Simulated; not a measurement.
The system is InTe.

```
CELL_PARAMETERS angstrom
0.00000 3.08000 3.08000
3.08000 0.00000 3.08000
3.08000 3.08000 0.00000
ATOMIC_POSITIONS crystal
Te 0.50000 0.50000 0.50000
In 0.00000 0.00000 0.00000
```

Below is the output of the program for this cell. Logs are shortened: lines on timing, memory, paths and dates and some standing lists are left out, and cuts for length are marked.

```text
Warning: RAYON_NUM_THREADS=2 ignored (pool sized by the plan → 2); use --threads N
scf.n_extra_bands = 6 over 15 filled bands (N_el = 29.0): the run solves 21 bands
Engine: dft, aarch64-unknown-linux-gnu
Pseudopotentials: kind: paw
Pseudopotential: Te, paw, valence charge 16, recommended cutoff 420 eV (normal), Te.paw
Pseudopotential: In, paw, valence charge 13, recommended cutoff 420 eV (normal), In.paw
Functional definition: PBE
  parameter kappa = 0.804
  parameter beta = 0.06672455060314922
  exchange = pbe_x(kappa = kappa, mu = beta*pi^2/3)
  correlation = pbe_c(beta = beta)
Crystal: 2 atoms, lattice volume = 58.436 Å³
Basis set: ecut = 420 eV, 1139 PW (Γ), exchange–correlation on 60×60×60 points (8 copies of the dense FFT grid, shifted against one another)
Bands: 21, of which v1, the nominal top of the filled ones, is band 15 counted from 1 (14 counted from 0)
Symmetry: 48 space group operations
Space group: Fm-3m (ITA 225), of the structure as read, at distance tolerance 3.9e-5 Å
k-points: 29 of 512
Non-local potential: Te, projectors of the file, l = 0: 2, l = 1: 2, l = 2: 2, l = 3: 2
Non-local potential: In, projectors of the file, l = 0: 2, l = 1: 2, l = 2: 2, l = 3: 2
PAW form: soft (Blöchl's): semilocal exchange-correlation on the pseudo side does not see the compensation charge
PAW one-centre angular grid: Te, 590 points (default); XC on 64 Gauss nodes
PAW one-centre angular grid: In, 590 points (default); XC on 64 Gauss nodes
Initial density: superposition of atomic densities (neutral atoms: chi_scale 0, normalization atom), corrected by the library's trained network
Initial wavefunctions: pseudopotential atomic-orbital guess
Functional: x = pbe(κ = 0.804, μ = 0.2195149727645171), c = pbe(β = 0.06672455060314922)
SCF iter   1: F=—  HF=-12578.353153 eV  |F-HF|=—  |Δ(HF+E_count)|=         —  Δρ=9.11e-4  dr2=4.11e-4  ethr=1.77e-3  ⟨swp⟩=6.6  Hψ=3277  notcnv=0  defer=2
preconditioner: auto → Kerker (q_TF=auto, 2.428 Å⁻¹)  [metal: Δε(μ)=0.113 eV  Ē_g=15.886 eV  σ=0.050 eV  W_gap=0.49  n_scr=14 (ndim 8)  ℏωp=21.2 eV  f_vac=0.009  D(μ)=1.36/eV (n_scr^D=14)]
SCF iter   2: F=—  HF=-12578.351802 eV  |F-HF|=—  |Δ(HF+E_count)|=   1.35e-3  Δρ=6.08e-4  dr2=3.35e-4  ethr=1.42e-6  ⟨swp⟩=2.2  Hψ=1279  notcnv=0  defer=4
SCF iter   3: F=—  HF=-12578.351834 eV  |F-HF|=—  |Δ(HF+E_count)|=   3.19e-5  Δρ=3.18e-4  dr2=1.03e-4  ethr=1.16e-6  ⟨swp⟩=2.0  Hψ=838  notcnv=0  defer=4
SCF iter   4: F=—  HF=-12578.351872 eV  |F-HF|=—  |Δ(HF+E_count)|=   3.79e-5  Δρ=1.45e-4  dr2=8.97e-6  ethr=3.55e-7  ⟨swp⟩=2.9  Hψ=868  notcnv=0  defer=4
SCF iter   5: F=—  HF=-12578.351875 eV  |F-HF|=—  |Δ(HF+E_count)|=   2.67e-6  Δρ=8.06e-5  dr2=2.74e-6  ethr=3.09e-8  ⟨swp⟩=2.2  Hψ=656  notcnv=0  defer=4
SCF iter   6: F=—  HF=-12578.351874 eV  |F-HF|=—  |Δ(HF+E_count)|=   2.12e-7  Δρ=1.52e-5  dr2=1.40e-7  ethr=9.44e-9  ⟨swp⟩=2.0  Hψ=809  notcnv=0  defer=4
SCF iter   7: F=-12578.351874 eV  HF=-12578.351874 eV  |F-HF|=3.93e-9  |Δ(HF+E_count)|=   1.10e-8  Δρ=2.34e-6  dr2=2.65e-9  ethr=3.45e-10  ⟨swp⟩=8.4  Hψ=2898  notcnv=0
SCF 1 converged in 7 iterations: F = -12578.351874 eV  dr2 = 2.65e-9
  greatest PAW one-centre occupation: 0.998 electrons in one spin orbital (limit 2), on the Te atom at site 0 (counted from 0), in its partial waves of l = 2
NSCF: frozen V_eff on 142 k-points
SCF converged after 7 iterations
Free energy (F): -12578.351874 eV
Harris-Foulkes:  -12578.351874 eV  (|F-HF|=3.93e-9)
Internal energy: -12578.340972 eV  (E = F + TS)
E sigma→0 (E₀):  -12578.346423 eV
Entropy (-TS):   -0.010902 eV (-5.451 meV/atom)
Fermi energy:    10.014084 eV
--- Per-component energies (eV) ---
  E_band       = -276.657380
  E_kinetic    = 422.844772
  E_local      = -2317.878495  (includes V_loc(G=0)·N_el)
  E_nonlocal   = 56.701470
  E_hartree    = 1223.352128
  E_xc         = -340.348247
  E_vxc        = -204.292902  (∫ρ·V_xc dr)
  E_paw        = -8815.671532  (= ΣΔE_a)
  E_vpaw       = -680.734967  (= ΣTr[D̂ρ^β])
  E_aug_tail   = -0.000139  (compensation charges beyond the density's cutoff)
  E_ewald      = -2807.340929
  E_smearing   = -0.010902  (= −TS)
  E_closure    = -0.000000  (closes the sum)
  Σ components = -12578.351874   (vs F -12578.351874, Δ=0.00e0)
--- Forces (eV/Å), atoms counted from 1 ---
  atom   1  Te     0.00000000    -0.00000000     0.00000000
  atom   2  In    -0.00000000     0.00000000    -0.00000000
  max |Σ_I F_I| component: 2.25e-29 eV/Å
--- Stress (GPa, compression-positive) ---
        3.023763       0.000000      -0.000000
       -0.000000       3.023763       0.000000
        0.000000      -0.000000       3.023763
  P = ⅓ Tr σ = 3.0238 GPa (30.238 kbar)
--- Band table (eV; the first three rows and the last of 29) ---
  k-point 0: bands = ["-27.1212", "-27.1212", "-27.1182", "-27.1182", "-27.1182", "-4.8076", "-4.8076", "-4.7859", "-4.7859", "-4.7859", "-2.7164", "7.7002", "8.2753", "8.2753", "8.2753", "15.2336", "15.2336", "15.2336", "15.4781", "15.4781", "15.4781"]
  k-point 1: bands = ["-27.1212", "-27.1212", "-27.1181", "-27.1181", "-27.1181", "-4.8119", "-4.8119", "-4.7859", "-4.7825", "-4.7825", "-2.5873", "6.2761", "8.2955", "8.2955", "9.5148", "14.1910", "14.3234", "14.3234", "15.5873", "15.8727", "15.8727"]
  k-point 2: bands = ["-27.1211", "-27.1211", "-27.1180", "-27.1177", "-27.1177", "-4.8236", "-4.8236", "-4.7864", "-4.7729", "-4.7729", "-2.2312", "4.6815", "8.3642", "8.3642", "10.5056", "13.0888", "13.0969", "13.0969", "15.9532", "16.7977", "16.7977"]
  k-point 28: bands = ["-27.1214", "-27.1206", "-27.1176", "-27.1176", "-27.1165", "-4.9486", "-4.8170", "-4.7759", "-4.7759", "-4.7437", "-0.9399", "4.4145", "5.4682", "5.4682", "10.2411", "12.4983", "15.2289", "15.2289", "18.0634", "18.0634", "21.7938"]
```

Q: Write the input and the command behind it.

A: Band structure with PBE, no spin polarisation. The files as run (others can give the same):

input.yaml
```yaml
crystal:
  lattice:
    - [0.0, 3.08, 3.08]
    - [3.08, 0.0, 3.08]
    - [3.08, 3.08, 0.0]
  atoms:
    - { symbol: Te, position: [0.5, 0.5, 0.5] }
    - { symbol: In, position: [0.0, 0.0, 0.0] }
hamiltonian:
  xc: pbe
  pseudopotentials: { kind: paw }
kpoints:
  mp_grid: { grid: [8, 8, 8] }
  band_path:
    path:
      - [[0.0, 0.0, 0.0], [0.5, 0.0, 0.5], [0.5, 0.25, 0.75], [0.375, 0.375, 0.75], [0.0, 0.0, 0.0], [0.5, 0.5, 0.5], [0.625, 0.25, 0.625], [0.5, 0.25, 0.75], [0.5, 0.5, 0.5], [0.375, 0.375, 0.75]]
      - [[0.625, 0.25, 0.625], [0.5, 0.0, 0.5]]
    npoints: 14
scf:
  occupations: { method: fermi_dirac, width: 0.05 }
  n_extra_bands: 6
output:
  forces: true
  stress: true
  eigenvalues: true
  fatbands: false
```

Potentials or basis: built-in PAW.
The run is started by
```console
$ dft run input.yaml --threads 2 --pin off --max-ram 5632MiB --backend cpu --events-out ev --progress --plain --runs-dir out
```

Caveat: spin-orbit coupling is left out, which moves the levels of the heavy elements.

Timing: the PBE band structure behind this (2 atoms in its input) took 2.6 s on 2 threads of Arm Neoverse V1, with a peak memory of 0.35 GiB. The host was shared, so the time is rough. The program was a development build.
